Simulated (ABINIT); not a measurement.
Wanted: the native input for an ABINIT 10.8.3 (patched build) run.

* Task: single point
* Functional: PBE
* Potentials or basis: JTH PAW PBE v2.0
* Cutoff: 435 eV
* k mesh: 9 × 9 × 9
* Occupations: fermi-dirac, width 0.05 eV
* Spin: no spin polarisation
* Fine-grid cutoff: 870.764 eV

The structure of AlIr lies in POSCAR:

```
AlIr
1.0
    3.1642971000     -0.2108944000     -0.2095637700
   -0.2108944000      3.1665058600      0.2050028800
   -0.2095637700      0.2050028800      3.1112701000
Al Ir
1 1
Direct
    0.9481559600      0.9523463200      0.0576145800  Al
    0.5518440400      0.5476536800      0.4423854200  Ir
```

The cell comes from a database or a generator and needn't be the stable form of this composition.

One way to write it, as run:

run.abi

```
pp_dirpath "./"
pseudos "Al.GGA_PBE-JTH.xml, Ir.GGA_PBE-JTH.xml"

structure "poscar:POSCAR"
natom 2
chkprim 0
chksymtnons 0
tolsym 1.0e-6

ecut 435.382180 eV
pawecutdg 32.0
pawxcdev 0
pawovlp 30

kptopt 1
ngkpt 9 9 9
nshiftk 1
shiftk 0.0 0.0 0.0

ixc 11

nband 13
occopt 3
tsmear 0.00183747

nstep 100
tolvrs 1.0e-9

iomode 3
prtwf 0
prteig 0
prtebands 0
enunit 1
prtden 1
prtvha 1
prtvclmb 1
prtpot 1
```

Potentials or basis: JTH PAW PBE v2.0.

Launch:

```bash
$ abinit run.abi > log 2>&1
```

Results of the run:

The pressure is 10.2 GPa and the largest force is 7.331 eV/Å. The band gap on the k mesh is none (metal or under the smearing width).

Caveat: forces of over 1 eV/Å show positions far from the minimum, so gaps and moduli don't describe the material at rest; the atomic spheres overlap.

Run time: 92 s on 1 thread of Arm Neoverse V1, on a shared host, peak memory 0.21 GiB.
